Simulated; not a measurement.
**Sb on a Si site in SiO2, calculated**

Level of theory: PBEsol, collinear spin where a state has unpaired electrons to hold, scalar-relativistic; plane waves to 420 eV (PAW set soft_2), k-mesh 2×2×2 shifted by half a step.

The relaxed host crystal (Kohn–Sham gap 5.82 eV over the whole zone):

```yaml
crystal:
  lattice:
    - [-2.49087, 2.49087, 3.66771]
    - [2.49087, -2.49087, 3.66771]
    - [2.49087, 2.49087, -3.66771]
  atoms:
    - { symbol: Si, position: [0.00000, 0.00000, 0.00000] }
    - { symbol: Si, position: [0.75000, 0.25000, 0.50000] }
    - { symbol: O, position: [0.37500, 0.22143, 0.34643] }
    - { symbol: O, position: [0.97143, 0.62500, 0.84643] }
    - { symbol: O, position: [0.77857, 0.12500, 0.15357] }
    - { symbol: O, position: [0.87500, 0.02857, 0.65357] }
```

Supercell of 24 atoms, rows of the matrix [[1,1,2],[-1,1,0],[-1,-1,0]] times the cell vectors; Sb on a Si site at (0.000, 0.000, 0.000) in fractions of the cell above. Atoms are relaxed at the host's cell; charged cells sit in a uniform background. The cell loses 1 of its 8 Si, so this is a heavily doped crystal.

Task: How does the lattice relax around the defect, and where do the electrons go?

Result: Distances from the Sb atom (Å), by shell of the perfect crystal:

```
shell  perfect crystal  charge +1  charge 0
  4 O             1.62       1.87      1.99
 4 Si             3.09       3.20      3.19
```

| charge | moment of the cell (μB) | moment on Sb (μB) | gap of the cell on the mesh (eV) | carriers |
| --- | --- | --- | --- | --- |
| +1 | 0.00 | 0.00 | 3.44 | none in the bands |
| 0 | 1.00 | 0.11 | 0.51 | none in the bands |

On this mesh the host's own supercell has a gap of 6.78 eV.

Formation energy of the neutral defect: 6.79 eV, taking atoms from and to the elements' standard states (no corrections for gases), so it belongs to those chemical potentials alone.

Caveats: semilocal functionals make gaps too small, which shifts levels too; small supercell, so energies and levels can be off by tenths of an eV; the atoms kept the symmetry of the start, so a distorted state could lie lower.

Run times: 6 of the runs behind this needed 1 to 34 s of wall time each (median 7.9 s), on 8 threads of Arm Neoverse V1. For example: PBEsol single point (24 atoms), 1 s; PBEsol cell relaxation (6 atoms), 8.5 s; PBEsol relaxation (2 runs, 24 atoms), 7.4 to 15 s each; PBEsol phonon run, 34 s. Launch command: `dft run input.yaml --threads 8 --pin off --max-ram 16384MiB --backend cpu --events-out ev --progress --plain --runs-dir out`. Each time covers all that its run computed. The machines were shared, and the program was a development build.
